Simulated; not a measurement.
## InGaP2: moving Ga off its site

InGaP2, R3m, a = 4.055 Å, c = 19.903 Å (as given, not relaxed at this level: -2.6 GPa, forces to 0.06 eV/Å). The structure is a Materials Project entry; whether it is the stable form wasn't checked. The program: PBEsol, PAW, 420 eV, Γ-centred 12×12×12 mesh on 4 atoms, Gaussian smearing 0.05 eV; no spin polarisation.

```xyz
4
Lattice="2.0274 1.1705 6.6343 -2.0274 1.1705 6.6343 0.0000 -2.3410 6.6343" Properties=species:S:1:pos:R:3 pbc="T T T"
In    0.0000    0.0000    9.9564
Ga    0.0000    0.0000    0.0044
P     0.0000    0.0000    2.3799
P     0.0000    0.0000   12.5381
```

Atom 2 (Ga) moves by x along the unit vector (1.000, 0.000, 0.000), with its periodic images; all else is held. y is the free energy of the cell over the start, F the force along the path summed over the moved atoms. Symmetry makes y even in x.

| x (Å) | y (meV) | F (eV/Å) |
| --- | --- | --- |
| -0.200 | ? | ? |
| -0.100 | 34.7 | 0.70 |
| 0.000 | 0.0 | 0.00 |
| 0.025 | 2.2 | -0.17 |
| 0.050 | 8.6 | -0.35 |
| 0.075 | 19.5 | -0.52 |
| 0.125 | 54.3 | -0.87 |
| 0.150 | 78.4 | -1.05 |
| 0.175 | 106.9 | -1.23 |

Question: Fit y = c2 x² + c4 x⁴ to the energies of the other rows, give the force constant, and predict energy and force of the missing row.

Answer: Least squares on the rows shown. y = 3460 x² + 1007 x⁴. The force constant is 2 c2 = 6.92 eV/Å², for the cell as given, at -2.6 GPa (for all images moving together, not for a lone atom). The force −dy/dx at the missing row is 1.42 eV/Å (computed 1.42). At x = -0.200 the fit asked for gives 140.0 meV. The run gave 140.1 meV, so the fit is 0.1 meV too low, a small miss on the scale of the series.

Cost: 9 of the runs behind this (PBEsol single point; inputs of 4 atoms) took 10 to 44 s of wall time each (median 43 s), on 2 threads of Intel Xeon 6975P-C (Granite Rapids). Launch command: `dft run input.yaml --threads 2 --pin off --max-ram 5120MiB --backend cpu --events-out ev --progress --plain --runs-dir out`. The hosts were shared with other jobs. The program was a development build.
